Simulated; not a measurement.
# TiAl2: the cost of one run

Method: DFT PBE, scalar-relativistic, plane waves, PAW.

4 further runs of the same task are left out: 1 that didn't finish, 3 set aside as unsound or not needed.

### Step 1. The system as given

Symmetry: Cmmm, No. 65, orthorhombic system. The conventional cell has a = 3.939 Å, b = 12.162 Å, c = 4.004 Å, α = 90.00°, β = 90.00°, γ = 90.00°. Ti (site symmetry m2m) is surrounded by 10 Al at 2.74 to 2.89 Å and 2 Ti at 3.02 Å. Around Al (site symmetry mmm) lie 4 Ti at 2.74 Å and 8 Al at 2.81 to 2.90 Å. Al (site symmetry m2m) has 6 Al at 2.72 to 2.90 Å and 6 Ti at 2.82 to 2.89 Å as nearest neighbours. Al (site symmetry mmm) has 4 Ti at 2.76 Å and 8 Al at 2.81 to 2.88 Å as nearest neighbours.

As a file:

```
CELL_PARAMETERS angstrom
1.96961 -6.08092 0.00000
1.96961 6.08092 0.00000
0.00000 0.00000 4.00393
ATOMIC_POSITIONS crystal
Ti 0.65610 0.34390 0.00000
Ti 0.34390 0.65610 0.00000
Al 0.00000 0.00000 0.00000
Al 0.82710 0.17290 0.50000
Al 0.17290 0.82710 0.50000
Al 0.50000 0.50000 0.50000
```

It is the result of an earlier relaxation at this level (volume 15.99 Å³/atom; gap on the mesh: none (metal)).

### Step 2. Optical spectrum

Contents of input.yaml:

```yaml
crystal:
  lattice:
    - [1.9696090084, -6.0809150217, 0.0]
    - [1.9696090084, 6.0809150217, 0.0]
    - [0.0, 0.0, 4.0039310309]
  atoms:
    - { symbol: Ti, position: [0.656095778, 0.343904222, 0.0] }
    - { symbol: Ti, position: [0.343904222, 0.656095778, 0.0] }
    - { symbol: Al, position: [0.0, 0.0, 0.0] }
    - { symbol: Al, position: [0.8271035981, 0.1728964019, 0.5] }
    - { symbol: Al, position: [0.1728964019, 0.8271035981, 0.5] }
    - { symbol: Al, position: [0.5, 0.5, 0.5] }
basis:
  ecutwfc: 420
kpoints:
  mp_grid: { grid: [10, 10, 10] }
hamiltonian:
  xc: pbe
scf:
  occupations: { method: fermi_dirac, width: 0.15 }
  n_extra_bands: 24
output:
  eigenvalues: true
  optics: { e_range: [0, 14], sigma: 0.1, nscf_kmesh: { grid: [16, 16, 14] } }
checkpoint:
  read: start.run
  write: ck
  compress: false
  write_wavefunctions: false
  write_every: 100000
```

Command:

```bash
$ dft run input.yaml --threads 2 --pin off --max-ram 7168MiB --backend cpu --events-out ev --progress --plain --runs-dir out
```

**Question.** How long does this run take on 2 threads of Intel Xeon Platinum 8488C (Sapphire Rapids), shared host, and how much memory does it need?

About 9.7 min, with a peak of 5.6 GiB.
